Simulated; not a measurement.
**How far is PAW off for SnP?**

```
Sn P
1.0
     0.00000    2.77934    2.77934
     2.77934    0.00000    2.77934
     2.77934    2.77934    0.00000
Sn P
1 1
Direct
  0.50000 0.50000 0.50000
  0.00000 0.00000 0.00000
```

Atoms are numbered in the order listed.

The conventional cell has a = 5.559 Å, b = 5.559 Å, c = 5.559 Å, α = 90.00°, β = 90.00°, γ = 90.00°. Sn (atom 1) has 6 P at 2.78 Å as nearest neighbours. Around P (atom 2) lie 6 Sn at 2.78 Å.

Structure from Materials Project entry mp-475 (possibly hypothetical), not relaxed further.

Spin–orbit coupling is left out, though it moves levels of the heavy atoms by tenths of an eV or more.

Levels of theory: DFT, PBEsol, PAW with the program's default frozen-core files, scalar-relativistic; DFT, PBEsol, all-electron PAW with datasets made for the crystal, scalar-relativistic; DFT, PBEsol, all-electron LAPW, scalar-relativistic.

For PAW: a Γ-centred 10×10×10 k mesh, Fermi–Dirac smearing of 0.05 eV, cutoff 420 eV, no spin polarisation; the PAW files were made with PBE, and the program remakes their frozen cores for this functional. The crystal-made all-electron datasets (AE datasets) take a cutoff of 260 eV at this cell. LAPW targets a basis error of 0.5 meV/atom. The runs share mesh, smearing and spin set-up. Plane-wave (PAW) pressures include the program's estimate of the Pulay term.

Stress and pressure are positive in compression.

Levels count from the Fermi level.

```json
{"quantity": "pressure (GPa)", "PAW": "-1.80", "AE datasets": "-1.80", "LAPW": "-1.80"}
{"quantity": "highest filled level at K (eV)", "PAW": "-1.916", "AE datasets": "-1.916", "LAPW": "-1.916"}
{"quantity": "lowest empty level at K (eV)", "PAW": "4.083", "AE datasets": "4.082", "LAPW": "4.082"}
{"quantity": "highest filled level at X (eV)", "PAW": "-3.625", "AE datasets": "-3.625", "LAPW": "-3.625"}
{"quantity": "lowest empty level at X (eV)", "PAW": "2.308", "AE datasets": "2.308", "LAPW": "2.308"}
{"quantity": "highest filled level at L (eV)", "PAW": "-0.977", "AE datasets": "-0.977", "LAPW": "-0.977"}
{"quantity": "lowest empty level at L (eV)", "PAW": "0.902", "AE datasets": "0.900", "LAPW": "0.900"}
```

PAW's pressure differs from the LAPW value by about 0.01 GPa or less.

Time and hardware: 3 timed runs behind this (inputs of 2 atoms) took 7.9 to 15 s of wall time each, on one thread of AMD EPYC 7R43 (Zen 3). Launch command: `dft run input.yaml --threads 1 --pin off --max-ram 2048MiB --backend cpu --events-out ev --progress --plain --runs-dir out`. The hosts were shared, and the program was a development build.
